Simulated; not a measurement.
# BP (P6_3mc): a series of runs

Runs on BP. Level: PBE. Tasks: single point.

Everything below comes from runs of the program. Logs are shortened: lines on timing, memory, paths and dates and some standing lists are left out, and cuts for length are marked.

**1. The cell of the first run**

The structure is hexagonal, space group P6_3mc (No. 186). Conventional cell: a = 3.061 Å, b = 3.061 Å, c = 5.290 Å, α = 90.00°, β = 90.00°, γ = 120.00°. P (site symmetry 3m) has 4 B at 1.89 to 1.98 Å as nearest neighbours. Around B (site symmetry 3m) lie 4 P at 1.89 to 1.98 Å.

Measurements of this composition are mostly on another form, of space group No. 216.

**2. Single point, PBE (strained by -4 %)**

input.yaml reads:

```yaml
crystal:
  lattice:
    - [3.0607830107, 0.0, 0.0]
    - [-1.5303915054, 2.6507158428, 0.0]
    - [0.0, 0.0, 5.29007353]
  atoms:
    - { symbol: P, position: [0.3333333333, 0.6666666667, 0.37459266] }
    - { symbol: P, position: [0.6666666667, 0.3333333333, 0.87459266] }
    - { symbol: B, position: [0.3333333333, 0.6666666667, 0.00040734] }
    - { symbol: B, position: [0.6666666667, 0.3333333333, 0.50040734] }
hamiltonian:
  xc: pbe
  pseudopotentials: { kind: paw }
kpoints:
  mp_grid: { grid: [7, 7, 4] }
scf:
  occupations: { method: fermi_dirac, width: 0.05 }
output:
  forces: true
  stress: true
  eigenvalues: true
```

Potentials or basis: built-in PAW.

Command:

```console
> dft run input.yaml --threads 2 --pin off --max-ram 5632MiB --backend cpu --events-out ev --progress --plain --runs-dir out
```

What it wrote:

```text
Warning: RAYON_NUM_THREADS=2 ignored (pool sized by the plan → 2); use --threads N
Engine: dft, aarch64-unknown-linux-gnu
Pseudopotentials: kind: paw
Pseudopotential: P, paw, valence charge 5, recommended cutoff 420 eV (normal), P.paw
Pseudopotential: B, paw, valence charge 3, recommended cutoff 420 eV (normal), B.paw
Functional definition: PBE
  parameter kappa = 0.804
  parameter beta = 0.06672455060314922
  exchange = pbe_x(kappa = kappa, mu = beta*pi^2/3)
  correlation = pbe_c(beta = beta)
Crystal: 4 atoms, lattice volume = 42.920 Å³
Basis set: ecut = 420 eV, 845 PW (Γ), exchange–correlation on 48×48×72 points (8 copies of the dense FFT grid, shifted against one another)
Bands: 12, of which v1, the nominal top of the filled ones, is band 8 counted from 1 (7 counted from 0)
Symmetry: 12 space group operations
Space group: P63mc (ITA 186), of the structure as read, at distance tolerance 3.5e-5 Å
k-points: 24 of 196 (time reversal used)
Non-local potential: P, projectors of the file, l = 0: 2, l = 1: 2, l = 2: 2
Non-local potential: B, projectors of the file, l = 0: 2, l = 1: 2, l = 2: 1
PAW form: soft (Blöchl's): semilocal exchange-correlation on the pseudo side does not see the compensation charge
PAW one-centre angular grid: P, 110 points (default); XC on 64 Gauss nodes
PAW one-centre angular grid: B, 110 points (default); XC on 64 Gauss nodes
Initial density: superposition of atomic densities (neutral atoms: chi_scale 0, normalization atom), corrected by the library's trained network
Initial wavefunctions: pseudopotential atomic-orbital guess
Functional: x = pbe(κ = 0.804, μ = 0.2195149727645171), c = pbe(β = 0.06672455060314922)
SCF iter   1: F=—  HF=-1824.545622 eV  |F-HF|=—  |Δ(HF+E_count)|=         —  Δρ=2.40e-3  dr2=1.57e-3  ethr=1.77e-3  ⟨swp⟩=6.3  Hψ=2080  notcnv=0
preconditioner: auto → none  [insulator: Δε(μ)=0.947 eV  Ē_g=11.181 eV  σ=0.050 eV  W_gap=1.00  n_scr=2 (ndim 8)  ℏωp=22.7 eV  f_vac=0.000  D(μ)=0.00/eV (n_scr^D=0)  ε∞_Penn≈5.1]
SCF iter   2: F=—  HF=-1824.545997 eV  |F-HF|=—  |Δ(HF+E_count)|=   3.74e-4  Δρ=1.04e-3  dr2=2.50e-4  ethr=9.84e-6  ⟨swp⟩=2.5  Hψ=650  notcnv=0
SCF iter   3: F=—  HF=-1824.546091 eV  |F-HF|=—  |Δ(HF+E_count)|=   9.38e-5  Δρ=3.47e-4  dr2=4.45e-5  ethr=1.56e-6  ⟨swp⟩=2.0  Hψ=453  notcnv=0
SCF iter   4: F=—  HF=-1824.546085 eV  |F-HF|=—  |Δ(HF+E_count)|=   5.26e-6  Δρ=1.05e-4  dr2=2.20e-6  ethr=2.78e-7  ⟨swp⟩=2.9  Hψ=487  notcnv=0
SCF iter   5: F=—  HF=-1824.546088 eV  |F-HF|=—  |Δ(HF+E_count)|=   2.36e-6  Δρ=1.61e-5  dr2=1.20e-7  ethr=1.38e-8  ⟨swp⟩=2.0  Hψ=462  notcnv=0
SCF iter   6: F=-1824.546088 eV  HF=-1824.546088 eV  |F-HF|=3.02e-10  |Δ(HF+E_count)|=   1.89e-8  Δρ=2.15e-6  dr2=1.34e-9  ethr=6.25e-10  ⟨swp⟩=4.9  Hψ=1318  notcnv=0
SCF 1 converged in 6 iterations: F = -1824.546088 eV  dr2 = 1.34e-9
SCF converged after 6 iterations
Free energy (F): -1824.546088 eV
Harris-Foulkes:  -1824.546088 eV  (|F-HF|=3.02e-10)
Internal energy: -1824.546085 eV  (E = F + TS)
E sigma→0 (E₀):  -1824.546086 eV
Entropy (-TS):   -0.000003 eV (-0.001 meV/atom)
Fermi energy:    11.264191 eV
--- Per-component energies (eV) ---
  E_band       = 58.099090
  E_kinetic    = 252.350845
  E_local      = -125.465252  (includes V_loc(G=0)·N_el)
  E_nonlocal   = 91.327004
  E_hartree    = 32.795943
  E_xc         = -192.657226
  E_vxc        = -204.883335  (∫ρ·V_xc dr)
  E_paw        = -1296.409808  (= ΣΔE_a)
  E_vpaw       = -20.821991  (= ΣTr[D̂ρ^β])
  E_aug_tail   = -0.000000  (compensation charges beyond the density's cutoff)
  E_ewald      = -586.487590
  E_smearing   = -0.000003  (= −TS)
  E_closure    = -0.000000  (closes the sum)
  Σ components = -1824.546088   (vs F -1824.546088, Δ=0.00e0)
--- Forces (eV/Å), atoms counted from 1 ---
  atom   1  P      0.00000000    -0.00000000    -0.47517093
  atom   2  P     -0.00000000     0.00000000    -0.47517093
  atom   3  B     -0.00000000    -0.00000000     0.47517978
  atom   4  B      0.00000000     0.00000000     0.47517978
  max |Σ_I F_I| component: 1.77e-5 eV/Å
--- Stress (GPa, compression-positive) ---
       25.713037      -0.000000       0.000000
       -0.000000      25.713037       0.000000
        0.000000       0.000000       3.124500
  P = ⅓ Tr σ = 18.1835 GPa (181.835 kbar)
--- Band table (eV; the first three rows and the last of 24) ---
  k-point 0: bands = ["-5.7964", "-2.6201", "0.7970", "8.8553", "8.8553", "10.1836", "10.8180", "10.8180", "13.2687", "13.9425", "13.9425", "15.1014"]
  k-point 1: bands = ["-5.5220", "-3.5047", "2.2000", "8.0389", "9.0643", "9.0643", "10.4009", "10.4009", "14.3496", "14.3496", "14.5645", "15.1716"]
  k-point 2: bands = ["-4.7191", "-4.7191", "4.9269", "4.9269", "9.6440", "9.6440", "9.6440", "9.6440", "15.2211", "15.2211", "15.2441", "15.2441"]
  k-point 23: bands = ["-0.9733", "-0.9733", "1.9359", "1.9359", "4.1175", "4.1175", "7.4623", "7.4623", "13.7133", "13.7133", "15.6401", "15.6401"]
```

Run time: 0.81 s. Hardware: 2 threads of Arm Neoverse V2, shared host; peak memory 0.28 GiB.

What came out:

| Property | Result |
| --- | --- |
| Free energy | -1824.5461 eV |
| Pressure | 18.2 GPa |
| Largest force | 0.475 eV/Å |
| Band gap on the k mesh | 0.95 eV, indirect (least direct gap 2.45 eV) |

Forces in eV/Å, atoms in the order of the input:
```
P    0.000  0.000 -0.475
P    0.000  0.000 -0.475
B    0.000  0.000  0.475
B    0.000  0.000  0.475
```

Stress tensor (GPa, compression positive):
```
25.71  0.00  0.00
 0.00 25.71  0.00
 0.00  0.00  3.12
```

Levels at points of the mesh, in eV from the valence-band top:
```csv
k point,band 5,band 6,band 7,band 8,band 9,band 10,band 11,band 12
"(0.00, 0.00, 0.00)",-1.96,-0.63,0.00,0.00,2.45,3.12,3.12,4.28
"(0.00, 0.00, -0.50)",-1.17,-1.17,-1.17,-1.17,4.40,4.40,4.43,4.43
```

Caveat: odd divisions of the mesh miss points on the zone boundary, where band edges often lie, so the gap on the mesh can be too wide.

**3. Single point, PBE (strained by -2 %)**

input.yaml: that of step 2 with these lines changed.

```diff
@@ -2,4 +2,4 @@
   lattice:
-    - [3.0607830107, 0.0, 0.0]
-    - [-1.5303915054, 2.6507158428, 0.0]
+    - [3.1245493234, 0.0, 0.0]
+    - [-1.5622746617, 2.7059390895, 0.0]
     - [0.0, 0.0, 5.29007353]
@@ -21 +21,5 @@
   eigenvalues: true
+  write_density: true
+  write_potential: true
+  elf: true
+  volumetric_format: npy
```

Potentials or basis: built-in PAW.

Command:

```console
> dft run input.yaml --threads 2 --pin off --max-ram 5632MiB --backend cpu --events-out ev --progress --plain --runs-dir out
```

Run time: 1.1 s. Hardware: 2 threads of Arm Neoverse V2, shared host; peak memory 0.29 GiB.

Results (log left out):

- Free energy: -1824.7599 eV
- Pressure: 9.1 GPa
- Largest force: 0.205 eV/Å
- Band gap on the k mesh: 1.14 eV, indirect (least direct gap 2.84 eV)

Forces on the atoms (eV/Å):
```
P    0.000  0.000 -0.205
P    0.000  0.000 -0.205
B    0.000  0.000  0.205
B    0.000  0.000  0.205
```

Stress tensor (GPa, compression positive):
```
12.65  0.00  0.00
 0.00 12.65  0.00
 0.00  0.00  2.14
```

Levels at points of the mesh, in eV from the valence-band top:
```csv
k point,band 5,band 6,band 7,band 8,band 9,band 10,band 11,band 12
"(0.00, 0.00, 0.00)",-2.04,-0.51,0.00,0.00,2.84,2.93,2.93,3.74
"(0.00, 0.00, -0.50)",-1.23,-1.23,-1.23,-1.23,4.06,4.06,4.28,4.28
```

Caveat: odd divisions of the mesh miss points on the zone boundary, where band edges often lie, so the gap on the mesh can be too wide. A k mesh can miss the band edges.

**4. Single point, PBE (strained by -1 %)**

input.yaml: that of step 3 with these lines changed.

```diff
@@ -2,4 +2,4 @@
   lattice:
-    - [3.1245493234, 0.0, 0.0]
-    - [-1.5622746617, 2.7059390895, 0.0]
+    - [3.1564324797, 0.0, 0.0]
+    - [-1.5782162399, 2.7335507128, 0.0]
     - [0.0, 0.0, 5.29007353]
@@ -21,5 +21 @@
   eigenvalues: true
-  write_density: true
-  write_potential: true
-  elf: true
-  volumetric_format: npy
```

Command:

```console
> dft run input.yaml --threads 2 --pin off --max-ram 5632MiB --backend cpu --events-out ev --progress --plain --runs-dir out
```

Run time: 0.85 s. Hardware: 2 threads of Arm Neoverse V2, shared host; peak memory 0.28 GiB.

Results (log left out):

| Property | Result |
| --- | --- |
| Free energy | -1824.8158 eV |
| Pressure | 5.2 GPa |
| Largest force | 0.094 eV/Å |
| Band gap on the k mesh | 1.23 eV, indirect (least direct gap 2.84 eV) |

Forces in eV/Å, atoms in the order of the input:
```
P    0.000  0.000 -0.094
P    0.000  0.000 -0.094
B    0.000  0.000  0.094
B    0.000  0.000  0.094
```

Stress tensor (GPa, compression positive):
```
6.98 0.00 0.00
0.00 6.98 0.00
0.00 0.00 1.75
```

Levels at points of the mesh, in eV from the valence-band top:
| k point | band 4 | band 5 | band 6 | band 7 | band 8 | band 9 | band 10 | band 11 | band 12 |
| --- | --- | --- | --- | --- | --- | --- | --- | --- | --- |
| (0.00, 0.00, 0.00) | -2.08 | -2.08 | -0.47 | 0.00 | 0.00 | 2.84 | 2.84 | 3.02 | 3.47 |
| (0.00, 0.00, -0.50) | -5.40 | -1.26 | -1.26 | -1.26 | -1.26 | 3.88 | 3.88 | 4.22 | 4.22 |

Caveat: odd divisions of the mesh miss points on the zone boundary, where band edges often lie, so the gap on the mesh can be too wide.

**5. Summary**

| cell | gap on the mesh (eV) | pressure (GPa) | largest force (eV/Å) |
| --- | --- | --- | --- |
| strained by -4 % | 0.95 | 18.2 | 0.48 |
| strained by -2 % | 1.14 | 9.1 | 0.20 |
| strained by -1 % | 1.23 | 5.2 | 0.09 |

Alike in all rows: task single point; level PBE; potentials or basis built-in PAW; no spin polarisation; k mesh 7 × 7 × 4; cutoff (eV) 420; smearing fermi-dirac 0.05 eV.

Caveats: odd divisions of the mesh miss points on the zone boundary, where band edges often lie, so the gap on the mesh can be too wide.

Absolute energies hang on the potentials; compare differences alone.
